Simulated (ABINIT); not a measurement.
# TaN (Fm-3m) in ABINIT: equation of state

Aim: energy against volume of TaN in PBE, for its equilibrium volume and stiffness.

All numbers are computed with ABINIT 10.8.3 (patched build); they aren't measurements. Logs are shortened: lines on timing, memory, paths and dates and some standing lists are left out, and cuts for length are marked. The log counts tension as positive stress, the text compression.

**1. Starting point**

Symmetry: Fm-3m, No. 225, cubic system. The conventional cell has a = 4.423 Å, b = 4.423 Å, c = 4.423 Å, α = 90.00°, β = 90.00°, γ = 90.00°. Around Ta (site symmetry m-3m) lie 6 N at 2.21 Å. N (site symmetry m-3m) has 6 Ta at 2.21 Å as nearest neighbours.

The cell comes from a database or a generator and needn't be the stable form of this composition.

**2. Equation of state, PBE**

The input, run.abi:

```
ndtset 7
getwfk -1
scalecart1 3*0.9795861087
scalecart2 3*0.9864848297
scalecart3 3*0.9932883884
scalecart4 3*1.0000000000
scalecart5 3*1.0066227096
scalecart6 3*1.0131594038
scalecart7 3*1.0196128224

pp_dirpath "./"
pseudos "Ta.GGA_PBE-JTH.xml, N.GGA_PBE-JTH.xml"

acell 3*1.0 Angstrom
rprim
     0.0000000000     2.2113230000     2.2113230000
     2.2113230000     0.0000000000     2.2113230000
     2.2113230000     2.2113230000     0.0000000000
ntypat 2
znucl 73 7
natom 2
typat 1 2
xred
     0.5000000000     0.5000000000     0.5000000000
     0.0000000000     0.0000000000     0.0000000000

ecut 26.0
pawecutdg 48.0

kptopt 1
ngkpt 10 10 10
nshiftk 1
shiftk 0.0 0.0 0.0

ixc 11

nband 13
occopt 3
tsmear 0.05 eV

nstep 100
tolvrs 1.0e-9

iomode 3
prtwf 1
prtden 0
prteig 0
prtebands 0
enunit 1
```

Potentials or basis: JTH PAW PBE v2.0.

On the command line:

```bash
> abinit run.abi > log 2>&1
```

run.abo:

```text
.Version 10.8.3 of ABINIT
 DATASET    1 : space group Fm -3 m (#225); Bravais cF (face-center cubic)
================================================================================
 Values of the parameters that define the memory need for DATASET  1.
     intxc =       0    ionmov =       0      iscf =      17    lmnmax =      18
     lnmax =       6     mgfft =      30  mpssoang =       3    mqgrid =    3001
     natom =       2  nloc_mem =       2    nspden =       1   nspinor =       1
    nsppol =       1      nsym =      48    n1xccc =       1    ntypat =       2
    occopt =       3   xclevel =       2
       mpw =         891          nfft =       27000          nkpt =          47
 PAW method is used; the additional fine FFT grid is defined by:
   mgfftf=        40    nfftf =     64000
================================================================================
================================================================================
[... 71 lines left out ...]
 DATASET    7 : space group Fm -3 m (#225); Bravais cF (face-center cubic)
================================================================================
 Values of the parameters that define the memory need for DATASET  7.
     intxc =       0    ionmov =       0      iscf =      17    lmnmax =      18
     lnmax =       6     mgfft =      30  mpssoang =       3    mqgrid =    3001
     natom =       2  nloc_mem =       2    nspden =       1   nspinor =       1
    nsppol =       1      nsym =      48    n1xccc =       1    ntypat =       2
    occopt =       3   xclevel =       2
       mpw =         991          nfft =       27000          nkpt =          47
 PAW method is used; the additional fine FFT grid is defined by:
   mgfftf=        40    nfftf =     64000
================================================================================
================================================================================

--------------------------------------------------------------------------------
------------- Echo of variables that govern the present computation ------------
--------------------------------------------------------------------------------
 -outvars: echo values of preprocessed input variables --------
            acell      1.8897261259E+00  1.8897261259E+00  1.8897261259E+00 Bohr
              amu      1.80947900E+02  1.40067400E+01
             ecut      2.60000000E+01 Hartree
           enunit           1
           getwfk          -1
              ixc          11
           jdtset        1    2    3    4    5    6    7
         kptrlatt       10    0    0      0   10    0      0    0   10
          kptrlen1     5.78906820E+01
          kptrlen2     5.82983763E+01
          kptrlen3     5.87004468E+01
          kptrlen4     5.90970835E+01
          kptrlen5     5.94884663E+01
          kptrlen6     5.98747658E+01
          kptrlen7     6.02561441E+01
            natom           2
            nband          13
           ndtset           7
            ngfft          30      30      30
          ngfftdg          40      40      40
             nkpt          47
            nstep         100
             nsym          48
           ntypat           2
           occopt           3
        pawecutdg      4.80000000E+01 Hartree
         pawxcdev           0
           prtden           0
        prtebands           0
           prteig           0
            rprim1     0.0000000000E+00  2.1661812926E+00  2.1661812926E+00
                       2.1661812926E+00  0.0000000000E+00  2.1661812926E+00
                       2.1661812926E+00  2.1661812926E+00  0.0000000000E+00
            rprim2     0.0000000000E+00  2.1814365931E+00  2.1814365931E+00
                       2.1814365931E+00  0.0000000000E+00  2.1814365931E+00
                       2.1814365931E+00  2.1814365931E+00  0.0000000000E+00
            rprim3     0.0000000000E+00  2.1964814589E+00  2.1964814589E+00
                       2.1964814589E+00  0.0000000000E+00  2.1964814589E+00
                       2.1964814589E+00  2.1964814589E+00  0.0000000000E+00
            rprim4     0.0000000000E+00  2.2113230000E+00  2.2113230000E+00
                       2.2113230000E+00  0.0000000000E+00  2.2113230000E+00
                       2.2113230000E+00  2.2113230000E+00  0.0000000000E+00
            rprim5     0.0000000000E+00  2.2259679501E+00  2.2259679501E+00
                       2.2259679501E+00  0.0000000000E+00  2.2259679501E+00
                       2.2259679501E+00  2.2259679501E+00  0.0000000000E+00
            rprim6     0.0000000000E+00  2.2404226923E+00  2.2404226923E+00
                       2.2404226923E+00  0.0000000000E+00  2.2404226923E+00
                       2.2404226923E+00  2.2404226923E+00  0.0000000000E+00
            rprim7     0.0000000000E+00  2.2546932853E+00  2.2546932853E+00
                       2.2546932853E+00  0.0000000000E+00  2.2546932853E+00
                       2.2546932853E+00  2.2546932853E+00  0.0000000000E+00
          spgroup         225
           tolvrs      1.00000000E-09
           tsmear      1.83746611E-03 Hartree
            typat      1  2
           useylm           1
           xangst1     2.1661812926E+00  2.1661812926E+00  2.1661812926E+00
                       0.0000000000E+00  0.0000000000E+00  0.0000000000E+00
           xangst2     2.1814365931E+00  2.1814365931E+00  2.1814365931E+00
                       0.0000000000E+00  0.0000000000E+00  0.0000000000E+00
           xangst3     2.1964814589E+00  2.1964814589E+00  2.1964814589E+00
                       0.0000000000E+00  0.0000000000E+00  0.0000000000E+00
           xangst4     2.2113230000E+00  2.2113230000E+00  2.2113230000E+00
                       0.0000000000E+00  0.0000000000E+00  0.0000000000E+00
           xangst5     2.2259679501E+00  2.2259679501E+00  2.2259679501E+00
                       0.0000000000E+00  0.0000000000E+00  0.0000000000E+00
           xangst6     2.2404226923E+00  2.2404226923E+00  2.2404226923E+00
                       0.0000000000E+00  0.0000000000E+00  0.0000000000E+00
           xangst7     2.2546932853E+00  2.2546932853E+00  2.2546932853E+00
                       0.0000000000E+00  0.0000000000E+00  0.0000000000E+00
            xcart1     4.0934893822E+00  4.0934893822E+00  4.0934893822E+00
                       0.0000000000E+00  0.0000000000E+00  0.0000000000E+00
            xcart2     4.1223177219E+00  4.1223177219E+00  4.1223177219E+00
                       0.0000000000E+00  0.0000000000E+00  0.0000000000E+00
            xcart3     4.1507483980E+00  4.1507483980E+00  4.1507483980E+00
                       0.0000000000E+00  0.0000000000E+00  0.0000000000E+00
            xcart4     4.1787948459E+00  4.1787948459E+00  4.1787948459E+00
                       0.0000000000E+00  0.0000000000E+00  0.0000000000E+00
            xcart5     4.2064697907E+00  4.2064697907E+00  4.2064697907E+00
                       0.0000000000E+00  0.0000000000E+00  0.0000000000E+00
            xcart6     4.2337852947E+00  4.2337852947E+00  4.2337852947E+00
                       0.0000000000E+00  0.0000000000E+00  0.0000000000E+00
            xcart7     4.2607528071E+00  4.2607528071E+00  4.2607528071E+00
                       0.0000000000E+00  0.0000000000E+00  0.0000000000E+00
             xred      5.0000000000E-01  5.0000000000E-01  5.0000000000E-01
                       0.0000000000E+00  0.0000000000E+00  0.0000000000E+00
            znucl       73.00000    7.00000

================================================================================

 chkinp: Checking input parameters for consistency, jdtset=   1.

 chkinp: Checking input parameters for consistency, jdtset=   2.
[... 35 lines left out ...]
 getcut: wavevector=  0.0000  0.0000  0.0000  ngfft=  30  30  30
         ecut(hartree)=     26.000   => boxcut(ratio)=   2.26018

 getcut : COMMENT -
  Note that boxcut > 2.2 ; recall that boxcut=Gcut(box)/Gcut(sphere) = 2
  is sufficient for exact treatment of convolution.
  Such a large boxcut is a waste : you could raise ecut
  e.g. ecut=   33.204654 Hartrees makes boxcut=2

 Fine grid specifications (used for densities):

 getcut: wavevector=  0.0000  0.0000  0.0000  ngfft=  40  40  40
         ecut(hartree)=     48.000   => boxcut(ratio)=   2.21547

 getcut : COMMENT -
  Note that boxcut > 2.2 ; recall that boxcut=Gcut(box)/Gcut(sphere) = 2
  is sufficient for exact treatment of convolution.
  Such a large boxcut is a waste : you could raise ecut
  e.g. ecut=   58.899609 Hartrees makes boxcut=2

--- Pseudopotential description ------------------------------------------------
- pspini: atom type   1  psp file is ./Ta.GGA_PBE-JTH.xml
 Pseudopotential format is: paw10
 basis_size (lnmax)=  6 (lmn_size= 18), orbitals=   0   0   1   1   2   2
 Spheres core radius: rc_sph= 2.41973345
 Shapefunction is SIN type: shapef(r)=[sin(pi*r/rshp)/(pi*r/rshp)]**2
 Radius for shape functions =  2.11065461
 Compensation charge density is not taken into account in XC energy/potential

- pspini: atom type   2  psp file is ./N.GGA_PBE-JTH.xml
 Pseudopotential format is: paw10
 basis_size (lnmax)=  4 (lmn_size=  8), orbitals=   0   0   1   1
 Spheres core radius: rc_sph= 1.20497474
 Shapefunction is SIN type: shapef(r)=[sin(pi*r/rshp)/(pi*r/rshp)]**2
 Radius for shape functions =  1.00243812
 Compensation charge density is not taken into account in XC energy/potential

   1.44004365E+03                                ecore*ucvol(ha*bohr**3)
--------------------------------------------------------------------------------

================================================================================

--- !BeginCycle
iteration_state: {dtset: 1, }
solver: {iscf: 17, nstep: 100, nline: 4, wfoptalg: 10, }
tolerances: {tolvrs: 1.00E-09, }
...
[... 173 lines left out ...]
 getcut: wavevector=  0.0000  0.0000  0.0000  ngfft=  30  30  30
         ecut(hartree)=     26.000   => boxcut(ratio)=   2.24437

 getcut : COMMENT -
  Note that boxcut > 2.2 ; recall that boxcut=Gcut(box)/Gcut(sphere) = 2
  is sufficient for exact treatment of convolution.
  Such a large boxcut is a waste : you could raise ecut
  e.g. ecut=   32.741862 Hartrees makes boxcut=2

 Fine grid specifications (used for densities):

 getcut: wavevector=  0.0000  0.0000  0.0000  ngfft=  40  40  40
         ecut(hartree)=     48.000   => boxcut(ratio)=   2.19998
--------------------------------------------------------------------------------
[... 172 lines left out ...]
 getcut: wavevector=  0.0000  0.0000  0.0000  ngfft=  30  30  30
         ecut(hartree)=     26.000   => boxcut(ratio)=   2.22900

 getcut : COMMENT -
  Note that boxcut > 2.2 ; recall that boxcut=Gcut(box)/Gcut(sphere) = 2
  is sufficient for exact treatment of convolution.
  Such a large boxcut is a waste : you could raise ecut
  e.g. ecut=   32.294866 Hartrees makes boxcut=2

 Fine grid specifications (used for densities):

 getcut: wavevector=  0.0000  0.0000  0.0000  ngfft=  40  40  40
         ecut(hartree)=     48.000   => boxcut(ratio)=   2.18491
--------------------------------------------------------------------------------
[... 173 lines left out ...]
 getcut: wavevector=  0.0000  0.0000  0.0000  ngfft=  30  30  30
         ecut(hartree)=     26.000   => boxcut(ratio)=   2.21404

 getcut : COMMENT -
  Note that boxcut > 2.2 ; recall that boxcut=Gcut(box)/Gcut(sphere) = 2
  is sufficient for exact treatment of convolution.
  Such a large boxcut is a waste : you could raise ecut
  e.g. ecut=   31.862819 Hartrees makes boxcut=2

 Fine grid specifications (used for densities):

 getcut: wavevector=  0.0000  0.0000  0.0000  ngfft=  40  40  40
         ecut(hartree)=     48.000   => boxcut(ratio)=   2.17024
--------------------------------------------------------------------------------
[... 681 lines left out ...]
-Cartesian components of stress tensor (GPa)         [Pressure= -1.8162E+01 GPa]
- sigma(1 1)=  1.81615708E+01  sigma(3 2)=  0.00000000E+00
- sigma(2 2)=  1.81615708E+01  sigma(3 1)=  0.00000000E+00
- sigma(3 3)=  1.81615708E+01  sigma(2 1)=  0.00000000E+00

== END DATASET(S) ==============================================================
================================================================================

 -outvars: echo values of variables after computation  --------
            acell      1.8897261259E+00  1.8897261259E+00  1.8897261259E+00 Bohr
           etotal1    -6.9060567855E+01
           etotal2    -6.9062287443E+01
           etotal3    -6.9063205812E+01
           etotal4    -6.9063402925E+01
           etotal5    -6.9062955444E+01
           etotal6    -6.9061930739E+01
           etotal7    -6.9060388572E+01
            fcart1    -0.0000000000E+00 -0.0000000000E+00 -0.0000000000E+00
                      -0.0000000000E+00 -0.0000000000E+00 -0.0000000000E+00
            fcart2    -0.0000000000E+00 -0.0000000000E+00 -0.0000000000E+00
                      -0.0000000000E+00 -0.0000000000E+00 -0.0000000000E+00
            fcart3    -0.0000000000E+00 -0.0000000000E+00 -0.0000000000E+00
                      -0.0000000000E+00 -0.0000000000E+00 -0.0000000000E+00
            fcart4    -0.0000000000E+00 -0.0000000000E+00 -0.0000000000E+00
                      -0.0000000000E+00 -0.0000000000E+00 -0.0000000000E+00
            fcart5    -0.0000000000E+00 -0.0000000000E+00 -0.0000000000E+00
                      -0.0000000000E+00 -0.0000000000E+00 -0.0000000000E+00
[... 38 lines left out ...]
                       0.0000000000E+00  0.0000000000E+00  0.0000000000E+00
           xangst1     2.1661812926E+00  2.1661812926E+00  2.1661812926E+00
                       0.0000000000E+00  0.0000000000E+00  0.0000000000E+00
           xangst2     2.1814365931E+00  2.1814365931E+00  2.1814365931E+00
                       0.0000000000E+00  0.0000000000E+00  0.0000000000E+00
           xangst3     2.1964814589E+00  2.1964814589E+00  2.1964814589E+00
                       0.0000000000E+00  0.0000000000E+00  0.0000000000E+00
           xangst4     2.2113230000E+00  2.2113230000E+00  2.2113230000E+00
                       0.0000000000E+00  0.0000000000E+00  0.0000000000E+00
           xangst5     2.2259679501E+00  2.2259679501E+00  2.2259679501E+00
                       0.0000000000E+00  0.0000000000E+00  0.0000000000E+00
           xangst6     2.2404226923E+00  2.2404226923E+00  2.2404226923E+00
                       0.0000000000E+00  0.0000000000E+00  0.0000000000E+00
           xangst7     2.2546932853E+00  2.2546932853E+00  2.2546932853E+00
                       0.0000000000E+00  0.0000000000E+00  0.0000000000E+00
             xred      5.0000000000E-01  5.0000000000E-01  5.0000000000E-01
                       0.0000000000E+00  0.0000000000E+00  0.0000000000E+00
 Calculation completed.
```

Wall time 1.9 min (1 thread of Arm Neoverse V2, shared host); peak memory 0.15 GiB.

Results:

- Equilibrium volume: 10.77 Å³/atom
- Bulk modulus: 331 GPa
- Pressure derivative of the bulk modulus: 4.5

Energy against volume, from the lowest point:
```tsv
volume (Å³/atom)	energy (meV/atom)
10.164	38.57
10.381	15.18
10.597	2.68
10.813	0.00
11.030	6.09
11.246	20.03
11.462	41.01
```

Caveat: pressures at fixed basis lie under the slope of the energies. Spin-orbit coupling is left out, which matters for the levels of Ta.
